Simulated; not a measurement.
## ReH4NO4 — electric field gradients

The cell is a Materials Project structure (computed, not necessarily an observed phase), taken as it stands.

```
Re H N O
1.0
    -3.12478    3.12478    6.12852
     3.12478   -3.12478    6.12852
     3.12478    3.12478   -6.12852
Re H N O
2 8 2 8
Direct
  0.75000 0.25000 0.50000
  0.00000 0.00000 0.00000
  0.15654 0.57307 0.32952
  0.32307 0.49356 0.91654
  0.59347 0.67693 0.17048
  0.42693 0.75644 0.58346
  0.24356 0.82702 0.67048
  0.50644 0.42298 0.82952
  0.57702 0.40653 0.08346
  0.17298 0.84347 0.41654
  0.50000 0.50000 0.00000
  0.25000 0.75000 0.50000
  0.03322 0.44416 0.81312
  0.97009 0.28322 0.08906
  0.71678 0.80584 0.68688
  0.55584 0.36897 0.58906
  0.77991 0.96678 0.41094
  0.63103 0.22009 0.18688
  0.19416 0.88103 0.91094
  0.11897 0.02991 0.31312
```

Sites (sets of like atoms) are named by element and the number of their first atom in this list.

Computed with an electronic-structure code: DFT, r2SCAN, plane waves and PAW, scalar-relativistic, 500 eV cutoff, Γ-centred 6×6×6 k-points, Fermi–Dirac smearing 0.02 eV.

C_Q = eQV_zz/h, which is 24.18 MHz for Q = 1 b and V_zz = 10²¹ V/m²; η = (V_xx − V_yy)/V_zz. Directions are in the Cartesian axes of the cell vectors above, for the atom listed; none is given where the gradient is under 0.02 or η is above 0.95.

| site | first atom | first shell | V_zz (10²¹ V/m²) | η | direction of V_zz (x, y, z) |
| --- | --- | --- | --- | --- | --- |
| Re | 1 | 4 O at 1.76 Å | 0.64 | 0.00 | 0.00 0.00 1.00 |
| H | 3 | 1 N at 1.04 Å; also 1 O at 1.85 Å | 2.67 | 0.01 | 0.77 0.27 0.57 |
| N | 11 | 4 H at 1.04 Å | 0.057 | 0.00 | 0.00 0.00 1.00 |
| O | 13 | 1 Re at 1.76 Å; also 1 H at 1.85 Å | 3.55 | 0.09 | 0.36 0.72 0.60 |

An axis of threefold or higher order runs through Re and N, so V_zz lies along it and η is zero. At H V_zz points along its bond to N (within 2°). At O V_zz points along its bond to Re (within 3°).

At this cell the r2SCAN pressure is -6 GPa, so with r2SCAN the cell would shrink if it were relaxed. The entry's cell may itself be off. The largest force is 1.4 eV/Å, so the atoms aren't at the calculated equilibrium and relaxing them would move these values. Spin–orbit coupling is left out, which by the program's warning shifts gradients at and beside heavy atoms such as Re by some per cent, and by up to a factor of two. The lattice is static: at room temperature ammonium may turn and average the couplings of its hydrogen.

Hardware: 1 thread of Intel Xeon Platinum 8375C CPU @ 2.90GHz (Ice Lake) (x86_64; 2 cores open to the job, memory cap 2.5 GiB, no GPU), a shared host with a load of 0.6 a core. Wall time 65 s, CPU time 65 s, peak memory 1.8 GiB.
